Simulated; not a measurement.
# CoSi: the effect of functional

CoSi:

```
Co Si
1.0
     2.83588    0.00000    0.00000
     0.00000    2.83588    0.00000
     0.00000    0.00000    2.83588
Co Si
1 1
Direct
  0.00000 0.00000 0.00000
  0.50000 0.50000 0.50000
```

Measurements of this composition are mostly on another form, of space group No. 198.

The cell isn't the ideal one: volume scaled by 1.06.

Alike in all runs:

| Property | Result |
| --- | --- |
| Program | unnamed code |
| Task | single point |
| Potentials or basis | all-electron LAPW, scalar-relativistic |
| Basis error allowed | 0.001 eV/atom |
| k mesh | 10 × 10 × 10 |
| Occupations | fermi-dirac, width 0.05 eV |
| Spin | collinear spin, ferromagnetic start |
| Starting moments | [2.0, 0.0] μB |

| functional | cutoff | pressure (GPa) | moment (μB) |
| --- | --- | --- | --- |
| LDA | 259 eV (chosen from the basis error) | -22.1 | 0.50 |
| PBEsol | 258 eV (chosen from the basis error) | -16.9 | 0.56 |
| r2SCAN | 258 eV (chosen from the basis error) | ? | ? |

**Question.** What does the run with functional r2SCAN give?

**Answer.** Pressure -14.8 GPa; moment 0.96 μB.

Wall times with 2 atoms in the input: LDA single point, 4.1 s; PBEsol single point, 4.3 s; r2SCAN single point, 8.9 s. They ran on 2 threads of AMD EPYC 9R45 (Zen 5). Each time covers all that its run computed. The hosts were shared, and the program was a development build.
